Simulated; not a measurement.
Input file:

```yaml
crystal:
  lattice:
    - [-1.6, 1.6, 3.9305]
    - [1.6, -1.6, 3.9305]
    - [1.6, 1.6, -3.9305]
  atoms:
    - { symbol: Si, position: [0.333, 0.333, 0.0] }
    - { symbol: Si, position: [0.667, 0.667, 0.0] }
    - { symbol: Mo, position: [0.0, 0.0, 0.0] }
basis:
  ecutwfc: 420
kpoints:
  mp_grid: { grid: [8, 8, 8] }
hamiltonian:
  xc: pbe
scf:
  occupations: { method: gaussian, width: 0.1 }
output:
  forces: true
  stress: true
  eigenvalues: true
```

Command:
```bash
dft run input.yaml --threads 1 --pin off --max-ram 2560MiB --backend cpu --events-out ev --progress --plain --runs-dir out
```

Level of theory: DFT PBE, scalar-relativistic, plane waves, PAW.

From the run's log, abridged (final results; tables in files aren't shown):

```
SCF 1 converged in 6 iterations: F = -6229.119316 eV  dr2 = 3.47e-10
SCF converged after 6 iterations
Free energy (F): -6229.119316 eV
Harris-Foulkes:  -6229.119316 eV  (|F-HF|=2.21e-10)
Internal energy: -6229.118443 eV  (E = F + TS)
E sigma→0 (E₀):  -6229.118879 eV
Entropy (-TS):   -0.000873 eV (-0.291 meV/atom)
Fermi energy:    15.901223 eV
--- Per-component energies (eV) ---
  E_band       = -46.565977
  E_kinetic    = 531.247475
  E_local      = -1147.782162  (includes V_loc(G=0)·N_el)
  E_nonlocal   = 192.663776
  E_hartree    = 427.544937
  E_xc         = -298.473692
  E_vxc        = -328.824875  (∫ρ·V_xc dr)
  E_paw        = -4226.796698  (= ΣΔE_a)
  E_vpaw       = -148.960420  (= ΣTr[D̂ρ^β])
  E_aug_tail   = 0.000041  (compensation charges beyond the density's cutoff)
  E_ewald      = -1707.522119
  E_smearing   = -0.000873  (= −TS)
--- Forces (eV/Å), atoms counted from 1 ---
  atom   1  Si     0.00000000     0.00000000     0.31781010
  atom   2  Si     0.00000000     0.00000000    -0.31781010
  atom   3  Mo     0.00000000     0.00000000     0.00000000
--- Stress (GPa, compression-positive) ---
        2.740595       0.000000       0.000000
        0.000000       2.740595       0.000000
        0.000000       0.000000       1.184383
  P = ⅓ Tr σ = 2.2219 GPa (22.219 kbar)
--- Band table (eV; the first three rows and the last of 59) ---
  k-point 0: bands = ["-44.7446", "-18.9128", "-18.8038", "-18.8038", "2.5239", "9.6483", "12.5179", "12.9735", "13.3264", "13.3264", "16.4036", "19.0564", "19.0933", "19.6241", "19.6241"]
  k-point 1: bands = ["-44.7393", "-18.9054", "-18.8403", "-18.8355", "3.0010", "10.0542", "11.4971", "12.2913", "13.1176", "14.3785", "14.9274", "18.2398", "19.3505", "19.6105", "19.7912"]
  k-point 2: bands = ["-44.7265", "-18.9216", "-18.9114", "-18.8880", "4.3237", "10.5212", "10.7094", "10.7538", "13.2999", "13.5931", "14.2675", "18.8053", "19.3073", "19.5735", "19.7144"]
  k-point 58: bands = ["-44.7441", "-18.9368", "-18.8054", "-18.8054", "4.3425", "5.9908", "12.4914", "13.6981", "15.3993", "15.3993", "15.4569", "15.4569", "16.5382", "20.6029", "21.1396"]
```

The run converged.

The run took 2.1 s on 1 thread of Intel(R) Xeon(R) Platinum 8259CL CPU @ 2.50GHz (Skylake/Cascade Lake) (shared host), peak memory 0.39 GiB.

The k mesh is coarse.